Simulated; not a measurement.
# RuTe₂: pressure against volume

RuTe₂, Pnnm, a = 5.235 Å, b = 6.347 Å, c = 3.992 Å. The structure is a COD entry; whether it is the stable form wasn't checked. The program: LDA, PAW, 420 eV, Γ-centred 8×6×10 mesh on 6 atoms, Gaussian smearing 0.02 eV; no spin polarisation. Shape and atoms are relaxed at each volume; pressure is positive in compression.

```
V (Å³/atom) P (GPa)
     20.782     9.28
     21.446     4.23
     22.109    -0.01
     22.772    -3.55
     23.436        ?
```

Problem. Take V0 = 22.109 Å³/atom, count pressures from its P0 = -0.01 GPa, fit the third-order Birch–Murnaghan form to the other rows, and predict the missing pressure.

Solution. With the Eulerian strain f = ½[(V0/V)^(2/3) − 1] and y = (P − P0)/[3f(1 + 2f)^(5/2)], the form is the line y = B0 + 1.5 B0 (B0′ − 4) f. Rows (f, y): 0.02106, 132.6; 0.01025, 131.1; -0.00975, 127.1. Means f = 0.007187, y = 130.27; Σ(Δf)² = 0.0004887, ΣΔfΔy = 0.08856; the slope is their ratio. y = 129.0 + 181.2 f GPa, so B0 = 129.0 GPa and B0′ = 4 + 2 × (181.2)/(3 × 129.0) = 4.94. At V = 23.436, f = -0.01906, y = 125.55 and P = -6.52 GPa. The run gave -6.51 GPa, so the fit is 0.01 GPa too low, within twice the rms miss on the fitted rows (0.009 GPa). The form still works here, 33 % of the fitted range beyond its end.

Wall-clock times with 6 atoms in the input, where recorded: LDA fixed-volume relaxation (4 runs), 3.2 to 3.4 min each; LDA cell relaxation, 5.3 min. They ran on one thread of Arm Neoverse V2. The times give a sense of scale, and aren't a controlled comparison. The hosts were shared, so the times are rough. The program was a development build.
